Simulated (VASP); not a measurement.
# Plane-wave cutoff (eV) for one kind of calculation, how far the need varies

VASP 6.6.1, self-consistent run with PBE. Wanted: energy within 2 meV/atom.

For each material the setting was tightened step by step while the others stayed fixed. A value counts as enough if it and every tighter one keep the quantity within half of the tolerance of the tightest run.

| Material | Plane-wave cutoff (eV) |
|---|---|
| BaTe (I4mm) | 240 |
| MgTe (slab) | 260 |
| PbTe (I4mm) | 310 |
| Au (I4/mmm) | 340 |
| Pd (I4/mmm) | 380 |
| Al (I4/mmm) | 420 |
| Ru (slab) | 430 |
| BAs (Imm2) | 480 |

Run times: 8 timed runs behind this took 8.7 min to 2.7 h of wall time each (median 26 min), on one MPI rank of various AMD EPYC and Intel Xeon processors. The hosts were shared, so the times are rough.
